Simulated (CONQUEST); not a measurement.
# GaP (P6_3mc) in CONQUEST: further runs

The runs below take GaP through equation of state, with PBE.

Everything below comes from runs of CONQUEST 1.3. Logs are shortened: lines on timing, memory, paths and dates and some standing lists are left out, and cuts for length are marked.

**1. The structure**

It takes space group P6_3mc (No. 186, hexagonal). The conventional cell has a = 3.842 Å, b = 3.842 Å, c = 6.333 Å, α = 90.00°, β = 90.00°, γ = 120.00°. Ga (site symmetry 3m) has 4 P at 2.36 to 2.37 Å as nearest neighbours. Around P (site symmetry 3m) lie 4 Ga at 2.36 to 2.37 Å.

Measurements of this composition are mostly on another form, of space group No. 216.

**2. Equation of state, PBE, 19.02 Å³/atom (volume scaled by 0.94)**

The input, Conquest_input:

```
IO.Title GaP
IO.Coordinates coords.dat
IO.FractionalAtomicCoords T
IO.Iprint 2
IO.Iprint_init 1
General.NumberOfSpecies 2
General.PseudopotentialType hamann
AtomMove.TypeOfRun static
AtomMove.FullStress T
Grid.PointsAlongX 36
Grid.PointsAlongY 60
Grid.PointsAlongZ 64
DM.SolutionMethod diagon
Diag.MPMesh T
Diag.GammaCentred T
Diag.MPMeshX 7
Diag.MPMeshY 4
Diag.MPMeshZ 4
Diag.kT 0.00183747
minE.SCTolerance 1e-6
SC.MaxIters 100
IO.AtomChargeOutput T
%block ChemicalSpeciesLabel
1 69.720 Ga
2 30.970 P
%endblock
```

The input, coords.dat:

```
    7.1115958431     0.0000000000     0.0000000000
    0.0000000000    11.7232050094     0.0000000000
    0.0000000000     0.0000000000    12.3176453228
8
  0.0000000000   0.0000544900   0.6666666670 1 T T T
  0.5000000000   0.0000544900   0.1666666670 1 T T T
  0.0000000000   0.5000544900   0.3333333330 1 T T T
  0.5000000000   0.5000544900   0.8333333330 1 T T T
  0.0000000000   0.3739455100   0.6666666670 2 T T T
  0.5000000000   0.3739455100   0.1666666670 2 T T T
  0.0000000000   0.8739455100   0.3333333330 2 T T T
  0.5000000000   0.8739455100   0.8333333330 2 T T T
```

Potentials or basis: PseudoDojo NC PBE, SZ, grid of 36 × 60 × 64 points.

Started as:

```console
> Conquest
```

Standard output:

```text
Simulation cell dimensions:     7.1116 a0 x    11.7232 a0 x    12.3176 a0

      Atomic coordinates (a0)
         Atom         X         Y         Z  Species
            1    0.0000    0.0006    8.2118        1
            2    3.5558    0.0006    2.0529        1
            3    0.0000    5.8622    4.1059        1
            4    3.5558    5.8622   10.2647        1
            5    0.0000    4.3838    8.2118        2
            6    3.5558    4.3838    2.0529        2
            7    0.0000   10.2454    4.1059        2
            8    3.5558   10.2454   10.2647        2

         Monkhorst-Pack mesh:   7 x   4 x   4 gamma-centred
        This calculation includes non-local pseudopotentials,
         with a maximum core radius of      8.05697590

    Job title: GaP
    Job to be run: static calculation

    Ground state search:
      Support functions represented with PAO basis
      1:1 PAO to SF mapping
      Non-spin-polarised electrons
      Solving for the K matrix using diagonalisation
      Using Fermi-Dirac smearing

    Integration grid size:     36 x   60 x   64

    Integration grid spacing:  0.198 a0 x 0.195 a0 x 0.192 a0

    Number of species:  2
    --------------------------------------------------------
    |   #  mass (au)  Charge (e)  SF Rad (a0)  NSF  Label  |
    --------------------------------------------------------
    |   1     69.720      13.000        8.297    9  Ga     |
    |   2     30.970       5.000        7.112    4  P      |
    --------------------------------------------------------
          SCF tolerance:                 0.00000100
          SCF iterations:               100

    The functional used will be GGA PBE96

           radial cut-off to be used is taken to be max PAO cut-off radius for this species:    8.056976

           greatest ang. mom. for making density from PAOs:  2

           radial cut-off to be used is taken to be max PAO cut-off radius for this species:    6.725484

           greatest ang. mom. for making density from PAOs:  1
    Minimum blocs/proc is     2160. Maximum blocs/proc is     2160
    set_atom_dens: In set_atomic_density, electrons :      72.000000000000
 matrix_size & matrix_size_padH =           52          52

    Screened ion int: energy:    -264.339775410228 Ha

    new_SC_potl: Starting.  Tolerance:  0.10000E-05

    PulayMixSC: Starting Pulay mixing, A_up =  0.500 A_dn =  0.500
    PulayMixSC: Spin non-polarised calculation.
          Harris-Foulkes Energy            :      -333.472852405882350 Ha
          (TS=0 as O(N) or entropic contribution is negligible)
          DFT Total Energy                 :      -333.411504870411420 Ha
          Total number of electrons        :        71.999999999999815
    PulayMixSC: Pulay iteration     1 residual:              0.15252E-02
          Harris-Foulkes Energy            :      -333.440038058137816 Ha
          (TS=0 as O(N) or entropic contribution is negligible)
          DFT Total Energy                 :      -333.439193033537322 Ha
          Total number of electrons        :        72.000017042423863
    PulayMixSC: Pulay iteration     2 residual:              0.46383E-03
          Harris-Foulkes Energy            :      -333.439415913437642 Ha
          (TS=0 as O(N) or entropic contribution is negligible)
          DFT Total Energy                 :      -333.439306076464845 Ha
          Total number of electrons        :        72.000025203814332
    PulayMixSC: Pulay iteration     3 residual:              0.19902E-03
          Harris-Foulkes Energy            :      -333.439317226665594 Ha
          (TS=0 as O(N) or entropic contribution is negligible)
          DFT Total Energy                 :      -333.439316714180620 Ha
          Total number of electrons        :        72.000031037386236
    PulayMixSC: Pulay iteration     4 residual:              0.64907E-05
          Harris-Foulkes Energy            :      -333.439316759636370 Ha
          (TS=0 as O(N) or entropic contribution is negligible)
          DFT Total Energy                 :      -333.439316753785477 Ha
          Total number of electrons        :        72.000031023186949
    PulayMixSC: Pulay iteration     5 residual:              0.45913E-06
    PulayMixSC: Reached SCF tolerance of  0.45913E-06 after      5 iterations
      | Number of electrons      =        72.000031
      |* band energy as 2Tr[K.H] =       -42.205804870433568 Ha
      |  screened ion-ion energy =      -264.339775410227560 Ha
      |  Ha correction           =         2.141374147377582 Ha
      |  XC correction           =       -29.035082409327874 Ha
      |* Harris-Foulkes energy   =      -333.439316759636370 Ha
      |* DFT total energy        =      -333.439316753785477 Ha
      |  estimated accuracy      =        -0.000000005850893 Ha

    force: Forces on atoms (Ha/a0)
    force:  Atom   X              Y              Z
    force:     1   0.0000000000   0.0013624117  -0.0000859787
    force:     2   0.0000000000   0.0013624117  -0.0000859787
    force:     3  -0.0000000000   0.0013624117   0.0000859792
    force:     4   0.0000000000   0.0013624117   0.0000859792
    force:     5   0.0000000000  -0.0014870881  -0.0000780783
    force:     6  -0.0000000000  -0.0014870881  -0.0000780783
    force:     7  -0.0000000000  -0.0014870881   0.0000780783
    force:     8  -0.0000000000  -0.0014870881   0.0000780783

    force: Maximum force :        0.00148709(Ha/a0) on atom         5 in y direction
    force: Force Residual:        0.00142848 Ha/a0
    force: Total stress:        -15.93322395     0.00000000     0.00000000 GPa
                             0.00000000   -15.84643531    -0.00000000
                             0.00000000    -0.00000000   -16.12399587
    force: Average pressure:     15.96788504 GPa

    force: Finished force
    get_E_and_F: Change in energy during last step of electronic optimisation:  0.46703E-06

    BIBLIOGRAPHY: Please consider citing the following references in the conquest.bib file

    CONQUEST:         Bowler2002pt, Miyazaki2004, Nakata2020
    Basis:            Bowler2019
    DM:               Bowler:2006xr
    Pseudopotentials: Hamann2013, Bowler2019
    XC functional:    Perdew1996
```

Wall time 21 s (1 thread of Intel Xeon Platinum 8488C (Sapphire Rapids), shared host); peak memory 0.59 GiB.

What came out:

| Quantity | Value |
| --- | --- |
| Free energy | -9073.3460 eV |
| Pressure | 16.0 GPa |
| Largest force | 0.077 eV/Å |
| Band gap on the k mesh | 2.75 eV |
| Mulliken charges | Ga +0.41; P -0.41 e |

Caveat: the atomic basis is small; Mulliken charges move with the basis; an odd mesh through Γ misses points on the zone boundary, where band edges often lie; the basis of atomic orbitals isn't converged, which shifts pressures, moduli and gaps.

**3. Equation of state, PBE, 19.43 Å³/atom (volume scaled by 0.96)**

Conquest_input is that of step 2.

coords.dat, as its differences from that of step 2:

```diff
@@ -1,4 +1,4 @@
-    7.1115958431     0.0000000000     0.0000000000
-    0.0000000000    11.7232050094     0.0000000000
-    0.0000000000     0.0000000000    12.3176453228
+    7.1616791540     0.0000000000     0.0000000000
+    0.0000000000    11.8057655114     0.0000000000
+    0.0000000000     0.0000000000    12.4043921619
 8
```

Potentials or basis: PseudoDojo NC PBE, SZ, grid of 36 × 60 × 64 points.

Started as:

```console
> Conquest
```

Run time: 21 s. Hardware: 1 thread of Intel Xeon Platinum 8488C (Sapphire Rapids), shared host; peak memory 0.58 GiB.

The run converged. Its results:

| Property | Result |
| --- | --- |
| Free energy | -9073.6430 eV |
| Pressure | 13.5 GPa |
| Largest force | 0.064 eV/Å |
| Band gap on the k mesh | 2.53 eV |
| Mulliken charges | Ga +0.40; P -0.40 e |

Caveat: the atomic basis is small; Mulliken charges move with the basis; an odd mesh through Γ misses points on the zone boundary, where band edges often lie; the basis of atomic orbitals isn't converged, which shifts pressures, moduli and gaps.

**4. Equation of state, PBE, 19.83 Å³/atom (volume scaled by 0.98)**

Conquest_input is that of step 3.

coords.dat, as its differences from that of step 3:

```diff
@@ -1,4 +1,4 @@
-    7.1616791540     0.0000000000     0.0000000000
-    0.0000000000    11.8057655114     0.0000000000
-    0.0000000000     0.0000000000    12.4043921619
+    7.2110716057     0.0000000000     0.0000000000
+    0.0000000000    11.8871871568     0.0000000000
+    0.0000000000     0.0000000000    12.4899423976
 8
```

Started as:

```console
> Conquest
```

Wall time 21 s (1 thread of Intel Xeon Platinum 8488C (Sapphire Rapids), shared host); peak memory 0.58 GiB.

It converged, with:

```yaml
Free_energy: -9073.8920 eV
Pressure: 11.2 GPa
Largest_force: 0.054 eV/Å
Band_gap_on_the_k_mesh: 2.32 eV
Mulliken_charges: Ga +0.40; P -0.40 e
```

Caveat: the atomic basis is small; Mulliken charges move with the basis; an odd mesh through Γ misses points on the zone boundary, where band edges often lie; the basis of atomic orbitals isn't converged, which shifts pressures, moduli and gaps.

**5. Equation of state, PBE, 20.24 Å³/atom**

Conquest_input is that of step 4.

coords.dat, as its differences from that of step 4:

```diff
@@ -1,4 +1,4 @@
-    7.2110716057     0.0000000000     0.0000000000
-    0.0000000000    11.8871871568     0.0000000000
-    0.0000000000     0.0000000000    12.4899423976
+    7.2597965405     0.0000000000     0.0000000000
+    0.0000000000    11.9675084254     0.0000000000
+    0.0000000000     0.0000000000    12.5743364603
 8
```

Started as:

```console
> Conquest
```

Wall time 20 s (1 thread of Intel Xeon Platinum 8488C (Sapphire Rapids), shared host); peak memory 0.55 GiB.

The run converged. Its results:

```
Free energy            : -9074.0957 eV
Pressure               : 9.0 GPa
Largest force          : 0.047 eV/Å
Band gap on the k mesh : 2.11 eV
Mulliken charges       : Ga +0.40; P -0.40 e
```

Caveat: the atomic basis is small; Mulliken charges move with the basis; an odd mesh through Γ misses points on the zone boundary, where band edges often lie; the basis of atomic orbitals isn't converged, which shifts pressures, moduli and gaps.

**6. Equation of state, PBE, 20.64 Å³/atom (volume scaled by 1.02)**

Conquest_input is that of step 5.

coords.dat, as its differences from that of step 5:

```diff
@@ -1,4 +1,4 @@
-    7.2597965405     0.0000000000     0.0000000000
-    0.0000000000    11.9675084254     0.0000000000
-    0.0000000000     0.0000000000    12.5743364603
+    7.3078760644     0.0000000000     0.0000000000
+    0.0000000000    12.0467657578     0.0000000000
+    0.0000000000     0.0000000000    12.6576126386
 8
```

Potentials or basis: PseudoDojo NC PBE, SZ, grid of 36 × 60 × 64 points.

Started as:

```console
> Conquest
```

Wall time 20 s (1 thread of Intel Xeon Platinum 8488C (Sapphire Rapids), shared host); peak memory 0.55 GiB.

It converged, with:

* Free energy: -9074.2568 eV
* Pressure: 7.0 GPa
* Largest force: 0.039 eV/Å
* Band gap on the k mesh: 1.92 eV
* Mulliken charges: Ga +0.39; P -0.39 e

Caveat: the atomic basis is small; Mulliken charges move with the basis; an odd mesh through Γ misses points on the zone boundary, where band edges often lie; the basis of atomic orbitals isn't converged, which shifts pressures, moduli and gaps.

**7. Equation of state, PBE, 21.05 Å³/atom (volume scaled by 1.04)**

Conquest_input is that of step 6.

coords.dat, as its differences from that of step 6:

```diff
@@ -1,4 +1,4 @@
-    7.3078760644     0.0000000000     0.0000000000
-    0.0000000000    12.0467657578     0.0000000000
-    0.0000000000     0.0000000000    12.6576126386
+    7.3553311348     0.0000000000     0.0000000000
+    0.0000000000    12.1249937015     0.0000000000
+    0.0000000000     0.0000000000    12.7398072315
 8
```

Started as:

```console
> Conquest
```

It took 20 s on 1 thread of Intel Xeon Platinum 8488C (Sapphire Rapids), shared host; peak memory 0.55 GiB.

The run converged. Its results:

| Quantity | Value |
| --- | --- |
| Free energy | -9074.3789 eV |
| Pressure | 5.2 GPa |
| Largest force | 0.027 eV/Å |
| Band gap on the k mesh | 1.73 eV |
| Mulliken charges | Ga +0.39; P -0.39 e |

Caveat: the atomic basis is small; Mulliken charges move with the basis; an odd mesh through Γ misses points on the zone boundary, where band edges often lie; the basis of atomic orbitals isn't converged, which shifts pressures, moduli and gaps.

**8. Equation of state, PBE, 21.45 Å³/atom (volume scaled by 1.06)**

Conquest_input is that of step 7.

coords.dat, as its differences from that of step 7:

```diff
@@ -1,4 +1,4 @@
-    7.3553311348     0.0000000000     0.0000000000
-    0.0000000000    12.1249937015     0.0000000000
-    0.0000000000     0.0000000000    12.7398072315
+    7.4021816408     0.0000000000     0.0000000000
+    0.0000000000    12.2022250429     0.0000000000
+    0.0000000000     0.0000000000    12.8209546884
 8
```

Started as:

```console
> Conquest
```

Wall time 20 s (1 thread of Intel Xeon Platinum 8488C (Sapphire Rapids), shared host); peak memory 0.55 GiB.

It converged, with:

| Item | Value |
| --- | --- |
| Free energy | -9074.4691 eV |
| Pressure | 3.7 GPa |
| Largest force | 0.024 eV/Å |
| Band gap on the k mesh | 1.54 eV |
| Mulliken charges | Ga +0.39; P -0.39 e |

Caveat: the atomic basis is small; Mulliken charges move with the basis; an odd mesh through Γ misses points on the zone boundary, where band edges often lie; the basis of atomic orbitals isn't converged, which shifts pressures, moduli and gaps.

**9. Equation of state, PBE**

Potentials or basis: PseudoDojo NC PBE, SZ, grid of 36 × 60 × 64 points.

This step only gathers the single runs of the series.

Results:

```
Equilibrium volume                        : 22.47 Å³/atom (rough: see the caveat)
Bulk modulus at fixed shape and positions : 70 GPa (rough)
```

Energy against volume, from the lowest point:
| volume (Å³/atom) | energy (meV/atom) |
| --- | --- |
| 19.022 | 140.38 |
| 19.427 | 103.26 |
| 19.831 | 72.13 |
| 20.236 | 46.68 |
| 20.641 | 26.54 |
| 21.046 | 11.28 |
| 21.450 | 0.00 |

Caveat: the minimum lies near or beyond the end of the volumes run; the atomic basis is small; the cell was scaled at fixed shape and fractional positions, which overstates the stiffness of a crystal with free parameters, most of all of layers and chains; the basis of atomic orbitals isn't converged, which shifts pressures, moduli and gaps.
